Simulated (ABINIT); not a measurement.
Wanted: the native input for an ABINIT 10.8.3 (patched build) run.

* Task: equation of state
* Functional: BLYP
* Dispersion: D3
* Potentials or basis: JTH PAW PBE v2.0
* Cutoff: 544 eV
* k mesh: 9 × 9 × 9
* Occupations: fermi-dirac, width 0.05 eV
* Spin: no spin polarisation
* Fine-grid cutoff: 1088.46 eV
* Exchange and correlation inside the PAW spheres: full angular mesh (pawxcdev 0, this build's default; the released program takes 1)

ZrS:

```xyz
2
Lattice="0.0000 2.6250 2.6250 2.6250 0.0000 2.6250 2.6250 2.6250 0.0000" Properties=species:S:1:pos:R:3 pbc="T T T"
Zr    0.0000    0.0000    0.0000
S     2.6250    2.6250    2.6250
```

These files were run (other wordings do the same):

run.abi

```
# Datasets: one volume each
ndtset 7
getwfk -1
scalecart1 3*0.9795861087
scalecart2 3*0.9864848297
scalecart3 3*0.9932883884
scalecart4 3*1.0000000000
scalecart5 3*1.0066227096
scalecart6 3*1.0131594038
scalecart7 3*1.0196128224

# Pseudopotentials
pp_dirpath "./"
pseudos "Zr.GGA_PBE-JTH.xml, S.GGA_PBE-JTH.xml"

# Structure
acell 3*1.0
rprim
     0.0000000000     4.9605310771     4.9605310771
     4.9605310771     0.0000000000     4.9605310771
     4.9605310771     4.9605310771     0.0000000000
ntypat 2
znucl 40 16
natom 2
typat 1 2
xred
     0.0000000000     0.0000000000     0.0000000000
     0.5000000000     0.5000000000     0.5000000000

# Plane-wave basis
ecut 544.227725 eV
pawecutdg 40.0

# k points
kptopt 1
ngkpt 9 9 9
nshiftk 1
shiftk 0.0 0.0 0.0

# Exchange and correlation
ixc -106131
vdw_xc 6

# Bands and occupations
nband 13
occopt 3
tsmear 0.00183747

# SCF cycle
nstep 100
tolvrs 1.0e-9

# Output
iomode 3
prtwf 1
prtden 0
prteig 0
prtebands 0
enunit 2
```

Potentials or basis: JTH PAW PBE v2.0.

Command:

```console
$ abinit run.abi > log 2>&1
```

It gave:

```json
{"Equilibrium volume": "18.13 Å³/atom", "Bulk modulus": "126 GPa", "Pressure derivative of the bulk modulus": "4.6"}
```

Caveat: pressures at fixed basis lie under the slope of the energies; the PAW data sets were made with another functional, which shifts forces and pressure a little.

It took 120 s on 1 thread of Arm Neoverse V1, with other jobs on the host, peak memory 0.16 GiB.
